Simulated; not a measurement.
**Structures of Nb$_{2}$O$_{5}$: which is lowest?**

Plane-wave DFT with scalar-relativistic PAW potentials, cutoff 500 eV, Γ-centred meshes chosen by cell and gap, Gaussian smearing with energies taken to zero width. Every cell was relaxed (cell and atoms) in a run of its own, within the symmetry of its start. Functional: r2SCAN.

Relaxed structures (starts from databases or built by putting these elements on another compound's sites):
A. C2/m, 7 atoms in the computed cell, a = 12.895 Å, b = 3.824 Å, c = 3.983 Å, β = 90.7°; sites (symmetry × multiplicity) Nb m × 4, O 2/m × 2 + m × 4 + m × 4; start: database
B. Cmmm, 7 atoms in the computed cell, a = 3.830 Å, b = 13.092 Å, c = 3.858 Å; sites (symmetry × multiplicity) Nb m2m × 4, O m2m × 4 + m2m × 4 + mmm × 2; start: built
C. C2/c, 14 atoms in the computed cell, a = 12.797 Å, b = 4.893 Å, c = 5.578 Å, β = 104.6°; sites (symmetry × multiplicity) Nb 1 × 8, O 1 × 8 + 1 × 8 + 2 × 4; start: database

Q: Rank them by energy. Could pressure change the order?

A:
| structure | group | E − E(lowest) (meV/atom) | V (Å³/atom) | gap on mesh (eV) |
| --- | --- | --- | --- | --- |
| C | C2/c | 0.0 | 12.07 | 3.11 |
| A | C2/m | 8.5 | 14.03 | 2.74 |
| B | Cmmm | 29.1 | 13.82 | 1.97 |

C is lowest, 9 meV/atom under A. The lowest is also the densest of these, so pressure wouldn't bring one of the others in at first order. Other structures may lie lower than all of these, and vibrations aren't counted.

Timing: 3 timed runs behind this (r2SCAN cell relaxation; inputs of 7 to 14 atoms) took 79 s to 4 min of wall time each, on 1 to 2 threads of Arm Neoverse V2 or Intel Xeon at 2.5 GHz (Skylake/Cascade Lake). Launch command of the longest: `dft run input.yaml --threads 1 --pin off --max-ram 3072MiB --backend cpu --events-out ev --progress --plain --runs-dir out`. The hosts were shared with other jobs. The program was a development build.
